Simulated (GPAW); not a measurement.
# CdO (Monteponite) (Fm-3m) in GPAW: a series of runs

Aim: see how the results for CdO (Monteponite) move with the level of theory and the settings. Levels: OLYP+D3(BJ), vdW-DF, PBE. Tasks: equation of state, band structure.

Program: GPAW 26.7.0. These are calculated values, not measurements. Logs are shortened: lines on timing, memory, paths and dates and some standing lists are left out, and cuts for length are marked. The log counts tension as positive stress, the text compression.

**1. The structure**

It takes space group Fm-3m (No. 225, cubic). Conventional cell: a = 4.699 Å, b = 4.699 Å, c = 4.699 Å, α = 90.00°, β = 90.00°, γ = 90.00°. Around Cd (site symmetry m-3m) lie 6 O at 2.35 Å. Around O (site symmetry m-3m) lie 6 Cd at 2.35 Å.

**2. Equation of state, OLYP+D3(BJ)**

The input, run.py:

```python
import spglib
from ase import Atoms
from ase.calculators.mixing import SumCalculator
from ase.eos import EquationOfState
from ase.io import Trajectory, read
from ase.units import GPa
from dftd3.ase import DFTD3
from gpaw import GPAW, PW, setup_paths

setup_paths.insert(0, '.')

atoms = read('CdO.cif')
cell, positions, numbers = spglib.find_primitive(
    (atoms.cell[:], atoms.get_scaled_positions(), atoms.numbers), symprec=1e-4)
atoms = Atoms(numbers, cell=cell, scaled_positions=positions, pbc=True)

traj = Trajectory('eos.traj', 'w')
volumes, energies = [], []
for x in [0.94, 0.96, 0.98, 1.0, 1.02, 1.04, 1.06]:
    a = atoms.copy()
    a.set_cell(atoms.cell * x**(1 / 3), scale_atoms=True)
    calc = GPAW(mode=PW(800),
                xc='GGA_X_OPTX+GGA_C_LYP',
                kpts={'size': (8, 8, 8), 'gamma': True},
                occupations={'name': 'fermi-dirac', 'width': 0.05},
                nbands=18,
                convergence={'density': 1e-05, 'energy': 1e-05},
                eigensolver='davidson',
                maxiter=150,
                txt=f'eos-{x:.2f}.txt')
    a.calc = SumCalculator([calc, DFTD3(method='olyp', damping='d3bj')])
    energies.append(a.get_potential_energy())
    volumes.append(a.get_volume())
    p = -a.get_stress()[:3].mean() / GPa
    calc.write(f'eos-{x:.2f}.gpw')
    traj.write(a)
    print(f'{x:.2f} {volumes[-1]:10.4f} A^3 {energies[-1]:14.6f} eV {p:9.3f} GPa', flush=True)

v0, e0, B = EquationOfState(volumes, energies, eos='birchmurnaghan').fit()
print(f'V0 = {v0:.4f} A^3, E0 = {e0:.6f} eV, B0 = {B / GPa:.2f} GPa')
```

The input, CdO.cif:

```cif
data_CdO
_cell_length_a 4.69900000
_cell_length_b 4.69900000
_cell_length_c 4.69900000
_cell_angle_alpha 90.00000000
_cell_angle_beta 90.00000000
_cell_angle_gamma 90.00000000
_space_group_name_H-M_alt 'Fm-3m'
_space_group_name_Hall '-F 4 2 3'
_space_group_IT_number 225
loop_
_space_group_symop_operation_xyz
'x,y,z'
'-x,-y,-z'
'-y,x,z'
'y,-x,-z'
'-x,-y,z'
'x,y,-z'
'y,-x,z'
'-y,x,-z'
'x,-y,-z'
'-x,y,z'
'-y,-x,-z'
'y,x,z'
'-x,y,-z'
'x,-y,z'
'y,x,-z'
'-y,-x,z'
'z,x,y'
'-z,-x,-y'
'z,-y,x'
'-z,y,-x'
'z,-x,-y'
'-z,x,y'
'z,y,-x'
'-z,-y,x'
'-z,x,-y'
'z,-x,y'
'-z,-y,-x'
'z,y,x'
'-z,-x,y'
'z,x,-y'
'-z,y,x'
'z,-y,-x'
'y,z,x'
'-y,-z,-x'
'x,z,-y'
'-x,-z,y'
'-y,z,-x'
'y,-z,x'
'-x,z,y'
'x,-z,-y'
'-y,-z,x'
'y,z,-x'
'-x,-z,-y'
'x,z,y'
'y,-z,-x'
'-y,z,x'
'x,-z,y'
'-x,z,-y'
'x,y+1/2,z+1/2'
'-x,-y+1/2,-z+1/2'
'-y,x+1/2,z+1/2'
'y,-x+1/2,-z+1/2'
[... 63 lines left out ...]
'-z+1/2,y,-x+1/2'
'z+1/2,-x,-y+1/2'
'-z+1/2,x,y+1/2'
'z+1/2,y,-x+1/2'
'-z+1/2,-y,x+1/2'
'-z+1/2,x,-y+1/2'
'z+1/2,-x,y+1/2'
'-z+1/2,-y,-x+1/2'
'z+1/2,y,x+1/2'
'-z+1/2,-x,y+1/2'
'z+1/2,x,-y+1/2'
'-z+1/2,y,x+1/2'
'z+1/2,-y,-x+1/2'
'y+1/2,z,x+1/2'
'-y+1/2,-z,-x+1/2'
'x+1/2,z,-y+1/2'
'-x+1/2,-z,y+1/2'
'-y+1/2,z,-x+1/2'
'y+1/2,-z,x+1/2'
'-x+1/2,z,y+1/2'
'x+1/2,-z,-y+1/2'
'-y+1/2,-z,x+1/2'
'y+1/2,z,-x+1/2'
'-x+1/2,-z,-y+1/2'
'x+1/2,z,y+1/2'
'y+1/2,-z,-x+1/2'
'-y+1/2,z,x+1/2'
'x+1/2,-z,y+1/2'
'-x+1/2,z,-y+1/2'
'x+1/2,y+1/2,z'
'-x+1/2,-y+1/2,-z'
'-y+1/2,x+1/2,z'
'y+1/2,-x+1/2,-z'
'-x+1/2,-y+1/2,z'
'x+1/2,y+1/2,-z'
'y+1/2,-x+1/2,z'
'-y+1/2,x+1/2,-z'
'x+1/2,-y+1/2,-z'
'-x+1/2,y+1/2,z'
'-y+1/2,-x+1/2,-z'
'y+1/2,x+1/2,z'
'-x+1/2,y+1/2,-z'
'x+1/2,-y+1/2,z'
'y+1/2,x+1/2,-z'
'-y+1/2,-x+1/2,z'
'z+1/2,x+1/2,y'
'-z+1/2,-x+1/2,-y'
'z+1/2,-y+1/2,x'
'-z+1/2,y+1/2,-x'
'z+1/2,-x+1/2,-y'
'-z+1/2,x+1/2,y'
'z+1/2,y+1/2,-x'
'-z+1/2,-y+1/2,x'
'-z+1/2,x+1/2,-y'
'z+1/2,-x+1/2,y'
'-z+1/2,-y+1/2,-x'
'z+1/2,y+1/2,x'
'-z+1/2,-x+1/2,y'
'z+1/2,x+1/2,-y'
'-z+1/2,y+1/2,x'
'z+1/2,-y+1/2,-x'
'y+1/2,z+1/2,x'
'-y+1/2,-z+1/2,-x'
'x+1/2,z+1/2,-y'
'-x+1/2,-z+1/2,y'
'-y+1/2,z+1/2,-x'
'y+1/2,-z+1/2,x'
'-x+1/2,z+1/2,y'
'x+1/2,-z+1/2,-y'
'-y+1/2,-z+1/2,x'
'y+1/2,z+1/2,-x'
'-x+1/2,-z+1/2,-y'
'x+1/2,z+1/2,y'
'y+1/2,-z+1/2,-x'
'-y+1/2,z+1/2,x'
'x+1/2,-z+1/2,y'
'-x+1/2,z+1/2,-y'
loop_
_atom_site_label
_atom_site_type_symbol
_atom_site_symmetry_multiplicity
_atom_site_Wyckoff_symbol
_atom_site_fract_x
_atom_site_fract_y
_atom_site_fract_z
_atom_site_occupancy
Cd1 Cd 4 a 0.0000000000 0.0000000000 0.0000000000 1
O1 O 4 b 0.5000000000 0.0000000000 0.0000000000 1
```

Potentials or basis: PAW data sets generated in the run's folder for this functional, pw.

Launch:

```console
$ gpaw-setup -f GGA_X_OPTX+GGA_C_LYP Cd O
$ OMP_NUM_THREADS=1 python run.py
```

The log of the run:

```text
__  _  _
 | _ |_)|_||  |
 |__||  | ||/\| - 26.7.0

Input parameters:
  mode=PW(ecut=800.0),
  convergence={'density': 1e-05, 'energy': 1e-05},
  eigensolver=Davidson(niter=2),
  kpts=MonkhorstPack(size=(8, 8, 8), gamma=True),
  maxiter=150,
  nbands=18,
  occupations=Occupations(name='fermi-dirac', width=0.05),
  xc=XC(name='GGA_X_OPTX+GGA_C_LYP')

Diagonalizing LCAO Hamiltonian
Converting LCAO to pw mode

              O

       Cd

Atoms  # Å, Bohr magnetons
|   | symbol |        x |        y |        z |    initial magnetic moments |
|---|--------|----------|----------|----------|-----------------------------|
| 0 |     Cd | 0.000000 | 0.000000 | 0.000000 | ( 0.0000,  0.0000,  0.0000) |
| 1 |      O | 2.301538 | 2.301538 | 2.301538 | ( 0.0000,  0.0000,  0.0000) |

Unit cell  # Å
| periodic |        x |        y |        z |  lengths |    angles |
|----------|----------|----------|----------|----------|-----------|
|      yes | 0.000000 | 2.301538 | 2.301538 | 3.254866 | 60.000000 |
|      yes | 2.301538 | 0.000000 | 2.301538 | 3.254866 | 60.000000 |
|      yes | 2.301538 | 2.301538 | 0.000000 | 3.254866 | 60.000000 |

Number of symmetries: 48
Symmetry operations  # r_c * U_cc + t_c -> r_c
|    | kind |            matrix            |
|----|------|------------------------------|
|  0 |  σ   |  1, 0, 0,  1, 0,-1,  1,-1, 0 |
|  1 |  C2  |  1, 0, 0,  1,-1, 0,  1, 0,-1 |
|  2 |  E   |  1, 0, 0,  0, 1, 0,  0, 0, 1 |
|  3 |  σ   |  1, 0, 0,  0, 0, 1,  0, 1, 0 |
|  4 |  C4  |  1, 0,-1,  1, 0, 0,  1,-1, 0 |
|  5 |  S6  |  1, 0,-1,  1,-1, 0,  1, 0, 0 |
|  6 |  σ   |  1, 0,-1,  0, 1,-1,  0, 0,-1 |
|  7 |  C3  |  1, 0,-1,  0, 0,-1,  0, 1,-1 |
|  8 |  S6  |  1,-1, 0,  1, 0, 0,  1, 0,-1 |
|  9 |  C4  |  1,-1, 0,  1, 0,-1,  1, 0, 0 |
| 10 |  C3  |  1,-1, 0,  0,-1, 1,  0,-1, 0 |
| 11 |  σ   |  1,-1, 0,  0,-1, 0,  0,-1, 1 |
| 12 |  σ   |  0, 1, 0,  1, 0, 0,  0, 0, 1 |
| 13 |  C4  |  0, 1, 0,  0, 1,-1, -1, 1, 0 |
| 14 |  C3  |  0, 1, 0,  0, 0, 1,  1, 0, 0 |
| 15 |  S6  |  0, 1, 0, -1, 1, 0,  0, 1,-1 |
| 16 |  C2  |  0, 1,-1,  1, 0,-1,  0, 0,-1 |
| 17 |  σ   |  0, 1,-1,  0, 1, 0, -1, 1, 0 |
| 18 |  S4  |  0, 1,-1,  0, 0,-1,  1, 0,-1 |
| 19 |  C4  |  0, 1,-1, -1, 1, 0,  0, 1, 0 |
| 20 |  C3  |  0, 0, 1,  1, 0, 0,  0, 1, 0 |
| 21 |  σ   |  0, 0, 1,  0, 1, 0,  1, 0, 0 |
| 22 |  S6  |  0, 0, 1,  0,-1, 1, -1, 0, 1 |
| 23 |  C4  |  0, 0, 1, -1, 0, 1,  0,-1, 1 |
| 24 |  S4  |  0, 0,-1,  1, 0,-1,  0, 1,-1 |
| 25 |  C3  |  0, 0,-1,  0, 1,-1,  1, 0,-1 |
| 26 |  C2  |  0, 0,-1,  0,-1, 0, -1, 0, 0 |
| 27 |  S6  |  0, 0,-1, -1, 0, 0,  0,-1, 0 |
| 28 |  S4  |  0,-1, 1,  1,-1, 0,  0,-1, 0 |
| 29 |  C4  |  0,-1, 1,  0, 0, 1, -1, 0, 1 |
| 30 |  C2  |  0,-1, 1,  0,-1, 0,  1,-1, 0 |
| 31 |  σ   |  0,-1, 1, -1, 0, 1,  0, 0, 1 |
| 32 |  C3  |  0,-1, 0,  1,-1, 0,  0,-1, 1 |
| 33 |  S6  |  0,-1, 0,  0, 0,-1, -1, 0, 0 |
| 34 |  S4  |  0,-1, 0,  0,-1, 1,  1,-1, 0 |
| 35 |  C2  |  0,-1, 0, -1, 0, 0,  0, 0,-1 |
| 36 |  C2  | -1, 1, 0,  0, 1, 0,  0, 1,-1 |
| 37 |  S6  | -1, 1, 0,  0, 1,-1,  0, 1, 0 |
| 38 |  S4  | -1, 1, 0, -1, 0, 1, -1, 0, 0 |
| 39 |  C3  | -1, 1, 0, -1, 0, 0, -1, 0, 1 |
| 40 |  S6  | -1, 0, 1,  0, 0, 1,  0,-1, 1 |
| 41 |  C2  | -1, 0, 1,  0,-1, 1,  0, 0, 1 |
| 42 |  C3  | -1, 0, 1, -1, 1, 0, -1, 0, 0 |
| 43 |  S4  | -1, 0, 1, -1, 0, 0, -1, 1, 0 |
| 44 |  C2  | -1, 0, 0,  0, 0,-1,  0,-1, 0 |
| 45 |  i   | -1, 0, 0,  0,-1, 0,  0, 0,-1 |
| 46 |  σ   | -1, 0, 0, -1, 1, 0, -1, 0, 1 |
| 47 |  C2  | -1, 0, 0, -1, 0, 1, -1, 1, 0 |

BZ-sampling:
  Number of BZ points: 512
  Number of IBZ points: 29

  Monkhorst-Pack size: [8, 8, 8]
  Monkhorst-Pack shift: [0.0625, 0.0625, 0.0625]

K-points  # in reciprocal-cell coordinates
|     |                                coordinates |     weight |
|-----|--------------------------------------------|------------|
|   0 | (  0.00000000,   0.00000000,   0.00000000) | 0.00195312 |
|   1 | (  0.12500000,   0.12500000,   0.00000000) | 0.01171875 |
|   2 | (  0.12500000,   0.12500000,   0.12500000) | 0.01562500 |
|   3 | (  0.25000000,   0.12500000,   0.12500000) | 0.02343750 |
|   4 | (  0.25000000,   0.25000000,   0.00000000) | 0.01171875 |
|   5 | (  0.25000000,   0.25000000,   0.12500000) | 0.04687500 |
|   6 | (  0.25000000,   0.25000000,   0.25000000) | 0.01562500 |
|   7 | (  0.37500000,   0.25000000,  -0.37500000) | 0.04687500 |
|   8 | (  0.37500000,   0.25000000,   0.12500000) | 0.04687500 |
|   9 | (  0.37500000,   0.25000000,   0.25000000) | 0.04687500 |
| ... |                                            |            |
|  28 | (  0.50000000,   0.50000000,   0.50000000) | 0.00781250 |

Plane wave coefficients: 1283
Cutoff: 800.0 eV

Spin-components: 1 (collinear spins)
Bands:           18
Projectors:      11
Spin-degeneracy: 2
Datatype:        complex128

Parallelization:
  kpt:    1
  domain: 1
  band:   1

Density:
  Valence electrons: 18.0
  Components: 1
  Grid points: [24 24 24]
  Charge: 0.0  # |e|

Potential:
  Grid points: [24 24 24]

species:
  Cd:
    name:    Cadmium
    Z:       48.0
    valence: 12
    core:    36
    charge:  0.0  # [|e|]
    compensation charges:
      type: gauss
      rc: 0.38  # [Å]
      lmax: 2
    cutoffs:
      filter: 2.12  # [Å]
      core: 2.62  # [Å]
    projectors
    | kind |    occ | energy [eV] | rcut [Å] |
    |------|--------|-------------|----------|
    |   5s |  2.000 |      -5.307 |    1.191 |
    |   5p |  0.000 |      -1.079 |    1.228 |
    |   4d | 10.000 |     -11.814 |    1.164 |
    |    s |        |      21.904 |    1.191 |
    |    p |        |      26.132 |    1.228 |
    |    d |        |      15.397 |    1.164 |

    Using partial waves for Cd as LCAO basis

  O:
    name:    Oxygen
    Z:       8.0
    valence: 6
    core:    2
    charge:  0.0  # [|e|]
    compensation charges:
      type: gauss
      rc: 0.21  # [Å]
      lmax: 2
    cutoffs:
      filter: 1.17  # [Å]
      core: 0.83  # [Å]
    projectors
    | kind |    occ | energy [eV] | rcut [Å] |
    |------|--------|-------------|----------|
    |   2s |  2.000 |     -24.147 |    0.688 |
    |   2p |  4.000 |      -8.970 |    0.598 |
    |    s |        |       3.065 |    0.688 |
    |    p |        |      18.241 |    0.598 |
    |    d |        |       0.000 |    0.619 |

    Using partial waves for O as LCAO basis

Reference energy: -154276.334830  # eV

eigensolver:
  Davidson
  Converge bands: occupied
  niter=2

density mixing:
  MSR1-Mixer
  Pratt-step length: 0.05
  Maximum mixing coefficient: 0.75
  Old densities: 10
  SVD Regularization: 0.005
  Good broyden scale: 1.0
  Trust region scale: 1.0
  Backstep threshold: 4.0
  History deletion threshold: 6.0
  Fourier metric: weight=20.0, sigma=0.015

occupation numbers:
  Fermi-Dirac:
    width: 0.0500  # eV

poisson solver:
  ecut: 6400.0  # eV

xc functional:
  name: GGA_X_OPTX+GGA_C_LYP with 2 nearest neighbor stencil

convergence criteria:
[... 6 lines left out ...]
|iter     | |      energy | eigst |  dens |
|---------|-|-------------|-------|-------|
|iter:   1| |   -8.627944 | -0.39 |       |
|iter:   2| |   -8.083847 | -2.03 | -0.95 |
|iter:   3| |   -6.788879 | -1.14 | -1.00 |
|iter:   4| |   -6.784368 | -3.29 | -1.51 |
|iter:   5| |   -6.785322 | -3.34 | -1.76 |
|iter:   6| |   -6.785436 | -4.76 | -2.96 |
|iter:   7| |   -6.785492c| -5.70 | -3.27 |
|iter:   8| |   -6.785494c| -6.82 | -4.08 |
|iter:   9| |   -6.785494c| -8.04c| -4.56 |
|iter:  10| |   -6.785494c| -9.07c| -5.10c|

Converged in 10 steps
Energy contributions relative to reference atoms: (reference = -154276.334830)

Energy contributions:
  Kinetic:          38.348968
  Coulomb:         -33.354528
  Zero:              0.237751
  External:          0.000000
  Xc:              -12.017230
  Entropy:          -0.000909
  Spinorbit:         0.000000
  ----------------------------
  Free energy:      -6.785949
  Extrapolated:     -6.785494

dipole moment: (-14.758462, -14.758462, -14.758462)  # |e|*Ang

Fermi level: 7.512
Eigenvalues  # (at kpt = [0.000, 0.000, 0.000])
| band index |      eig [eV] | occ [0-2] |
|------------|---------------|-----------|
|          0 |       -10.542 |     2.000 |
|        ... |               |           |
|          2 |         0.433 |     2.000 |
|          3 |         0.433 |     2.000 |
|          4 |         0.763 |     2.000 |
|          5 |         0.763 |     2.000 |
|          6 |         5.786 |     2.000 |
|          7 |         5.786 |     2.000 |
[... 8 lines left out ...]
|         16 |        26.738 |     0.000 |
|         17 |        31.485 |     0.000 |

No gap
No difference between direct/indirect transitions

Stress tensor  # eV/Ang^3
|         x |         y |         z |
|-----------|-----------|-----------|
| -0.112646 | -0.000000 |  0.000000 |
| -0.000000 | -0.112646 |  0.000000 |
|  0.000000 |  0.000000 | -0.112646 |

# Writing to eos-0.94.gpw (mode='')
```

It took 73 s on 1 thread of Intel Xeon Platinum 8375C at 2.90GHz (Ice Lake), shared host; peak memory 0.23 GiB.

Results:

| Item | Value |
| --- | --- |
| Equilibrium volume | 12.71 Å³/atom |
| Bulk modulus | 138 GPa |
| Pressure derivative of the bulk modulus | 4.8 |

Energy against volume, from the lowest point:
```tsv
volume (Å³/atom)	energy (meV/atom)
12.191	9.86
12.451	2.37
12.710	0.00
12.970	2.19
13.229	8.47
13.488	18.32
13.748	31.39
```

**3. Equation of state, vdW-DF**

The input, run.py:

```python
import spglib
from ase import Atoms
from ase.eos import EquationOfState
from ase.io import Trajectory, read
from ase.units import GPa
from gpaw import GPAW, PW

atoms = read('CdO.cif')
cell, positions, numbers = spglib.find_primitive(
    (atoms.cell[:], atoms.get_scaled_positions(), atoms.numbers), symprec=1e-4)
atoms = Atoms(numbers, cell=cell, scaled_positions=positions, pbc=True)

traj = Trajectory('eos.traj', 'w')
volumes, energies = [], []
for x in [0.94, 0.96, 0.98, 1.0, 1.02, 1.04, 1.06]:
    a = atoms.copy()
    a.set_cell(atoms.cell * x**(1 / 3), scale_atoms=True)
    calc = GPAW(mode=PW(800),
                xc={'name': 'vdW-DF', 'backend': 'libvdwxc'},
                kpts={'size': (8, 8, 8), 'gamma': True},
                occupations={'name': 'fermi-dirac', 'width': 0.05},
                nbands=18,
                convergence={'density': 1e-05, 'energy': 1e-05},
                maxiter=150,
                txt=f'eos-{x:.2f}.txt')
    a.calc = calc
    energies.append(a.get_potential_energy(force_consistent=True))
    volumes.append(a.get_volume())
    calc.write(f'eos-{x:.2f}.gpw')
    traj.write(a)
    print(f'{x:.2f} {volumes[-1]:10.4f} A^3 {energies[-1]:14.6f} eV', flush=True)

v0, e0, B = EquationOfState(volumes, energies, eos='birchmurnaghan').fit()
print(f'V0 = {v0:.4f} A^3, E0 = {e0:.6f} eV, B0 = {B / GPa:.2f} GPa')
```

CdO.cif is that of step 2.

Potentials or basis: GPAW PAW data sets (gpaw-data 1.2.1), pw.

Launch:

```console
$ OMP_NUM_THREADS=1 python run.py
```

It took 86 s on 1 thread of Intel Xeon Platinum 8375C at 2.90GHz (Ice Lake), shared host; peak memory 0.35 GiB.

It converged, with:

```yaml
Equilibrium_volume: "14.21 Å³/atom (rough: see the caveat)"
Bulk_modulus: 115 GPa (rough)
```

Energy against volume, from the lowest point:
```csv
volume (Å³/atom),energy (meV/atom)
12.191,130.50
12.451,93.74
12.710,63.82
12.970,40.06
13.229,21.89
13.488,8.68
13.748,0.00
```

Caveat: the minimum lies near or beyond the end of the volumes run; the PAW data sets were made with another functional, which shifts forces and pressure a little.

(Part 1 of 2 ends here.)
